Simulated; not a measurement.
# GaIr: enthalpy against pressure

GaIr, Pm-3m, a = 3.026 Å. The structure is a COD entry; whether it is the stable form wasn't checked. The program: r2SCAN, PAW, 500 eV, Γ-centred 14×14×14 mesh on 2 atoms, Gaussian smearing 0.10 eV; no spin polarisation. Cell and atoms are relaxed at each pressure, and no other structure is tried, so the rows at high pressure may lie past a change of phase. y is the enthalpy over the state at zero pressure; there V0 = 13.856 Å³/atom. The pressures are the targets, met within 0.02 GPa.

```
P (GPa) y (eV/atom)
   -3.0      -0.2611
    0.0       0.0000
    3.0       0.2579
    8.0       0.6812
   15.0            ?
   30.0       2.4637
   60.0       4.7370
```

Q: Fit y = c1 P + c2 P² + c3 P³ to the other rows, say what c1 and c2 mean, and predict the missing value.

A: Least squares on the rows shown. y = 0.086440 P − 0.00016304 P² + 6.3665×10⁻⁷ P³. Since dH/dP = V, c1 is V0: 0.086440 eV/GPa × 160.2 = 13.848 Å³ against 13.856; c2 = −V0/(2B0) gives B0 = 265 GPa, where a Birch–Murnaghan fit to the volumes of the same runs (not shown) gives 244 GPa: a cubic over this range folds the higher terms into c2. At P = 15.0 the fit asked for gives 1.2621 eV/atom. The run gave 1.2615 eV/atom, so the fit is 0.0006 eV/atom too high, a small miss on the scale of the series.

Spin–orbit coupling is left out, which can shift energies with elements as heavy as these.

Run times: 7 of the runs behind this (inputs of 2 atoms) took 15 to 44 s of wall time each (median 18 s), on one thread of Arm Neoverse V2 or Intel Xeon 6975P-C (Granite Rapids). Among them: r2SCAN cell relaxation, 44 s. Launch command: `dft run input.yaml --threads 1 --pin off --max-ram 2560MiB --backend cpu --events-out ev --progress --plain --runs-dir out`. The hosts were shared with other jobs. The program was a development build.
